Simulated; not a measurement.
# Mg$_{3}$ZnO$_{4}$: short molecular dynamics at 2600 K

Theory: DFT PBEsol, scalar-relativistic, plane waves, PAW. Cutoff 420 eV, shifted (0.5, 0.5, 0.5 steps) 2×2×2 k-points, Fermi–Dirac smearing of 0.22 eV. The mesh is coarse. No spin polarisation.

16 atoms, starting at 1.10 times the perfect crystal's volume (space group Pm-3m, the cell as given, not relaxed at this level); constant energy, velocities drawn at 2600 K, fixed cell; 109 steps of 2 fs. The run is short and not equilibrated.

First frame:

```yaml
crystal:
  lattice:
    - [-4.41824, 4.41824, 0.00000]
    - [0.00000, 4.41824, -4.41824]
    - [-4.41824, 0.00000, -4.41824]
  atoms:
    - { symbol: Mg, position: [0.00000, 0.50000, 0.00000] }
    - { symbol: Mg, position: [0.50000, 0.00000, 0.50000] }
    - { symbol: Mg, position: [0.50000, 0.50000, 0.00000] }
    - { symbol: Mg, position: [0.00000, 0.00000, 0.50000] }
    - { symbol: Mg, position: [0.50000, 0.00000, 0.00000] }
    - { symbol: Mg, position: [0.00000, 0.50000, 0.50000] }
    - { symbol: Zn, position: [0.50000, 0.50000, 0.50000] }
    - { symbol: Zn, position: [0.00000, 0.00000, 0.00000] }
    - { symbol: O, position: [0.25000, 0.75000, 0.25000] }
    - { symbol: O, position: [0.75000, 0.25000, 0.75000] }
    - { symbol: O, position: [0.75000, 0.75000, 0.75000] }
    - { symbol: O, position: [0.25000, 0.25000, 0.25000] }
    - { symbol: O, position: [0.75000, 0.25000, 0.25000] }
    - { symbol: O, position: [0.25000, 0.75000, 0.75000] }
    - { symbol: O, position: [0.75000, 0.75000, 0.25000] }
    - { symbol: O, position: [0.25000, 0.25000, 0.75000] }
```

```
Mean temperature over the second half                                                                                                                                                                                                                      : 1377 K
Mean pressure over the second half (kinetic part included)                                                                                                                                                                                                 : -5.0 GPa
Mean potential energy above the perfect crystal (as given, at volume ratio 1; besides heat the difference comes from the volume, 10 % larger, and the crystal's own pressure of -5.5 GPa; its own run had another smearing, without effect beside its gap) : 219 meV/atom
Drift of the conserved energy over the run                                                                                                                                                                                                                 : 0.53 meV/atom
Mean-square drift of Mg from first to last step (mean shift of all atoms removed)                                                                                                                                                                          : 0.07 Å²
Mean-square drift of O from first to last step (mean shift of all atoms removed)                                                                                                                                                                           : 0.08 Å²
Mean-square drift of Zn from first to last step (mean shift of all atoms removed)                                                                                                                                                                          : 0.02 Å²
```

Pair distribution functions g(r), second half of the run, up to half the cell's height:

| r (Å) | Mg-O | O-Zn |
| --- | --- | --- |
| 1.65 | 0.0 | 0.0 |
| 1.75 | 0.2 | 0.4 |
| 1.85 | 1.4 | 1.3 |
| 1.95 | 3.1 | 3.1 |
| 2.05 | 3.8 | 3.1 |
| 2.15 | 3.5 | 5.0 |
| 2.25 | 3.6 | 2.8 |
| 2.35 | 1.9 | 2.2 |
| 2.45 | 1.5 | 1.4 |

Along the run (potential energy from its first value; pressure with the kinetic part):

```csv
t (fs),T (K),ΔE_pot (meV/atom),P (GPa)
0.0,2600,0.0,-13.1
8.0,2068,64.7,-10.8
16.0,994,195.6,-6.1
24.0,838,214.3,-4.7
32.0,1328,154.3,-6.2
40.0,1303,157.6,-6.2
48.0,1037,190.0,-5.4
56.0,929,203.2,-4.6
64.0,1139,177.6,-4.3
72.0,1498,133.8,-5.0
80.0,1575,124.5,-5.6
88.0,1367,150.0,-5.7
96.0,1300,158.0,-5.9
104.0,1286,159.8,-5.5
112.0,1449,139.9,-5.8
120.0,1578,124.3,-7.1
128.0,1620,119.2,-8.2
136.0,1634,117.4,-7.7
144.0,1464,138.1,-5.2
152.0,1191,171.2,-2.5
160.0,1112,180.9,-1.9
168.0,1356,151.0,-3.5
176.0,1395,146.5,-4.4
184.0,1357,151.0,-4.7
192.0,1196,170.6,-4.6
200.0,1145,176.9,-4.7
208.0,1354,151.4,-5.3
216.0,1436,141.5,-5.2
```

Wall-clock times with 16 atoms in the input: PBEsol single point, 0.98 s; PBEsol dynamics run, 93 s. They ran on 4 threads (processor not recorded). Launch command: `dft run input.yaml --threads 4 --pin off --max-ram 5120MiB --backend cpu --events-out ev --progress --plain --runs-dir out`. This isn't a like-for-like benchmark. The program was a development build.
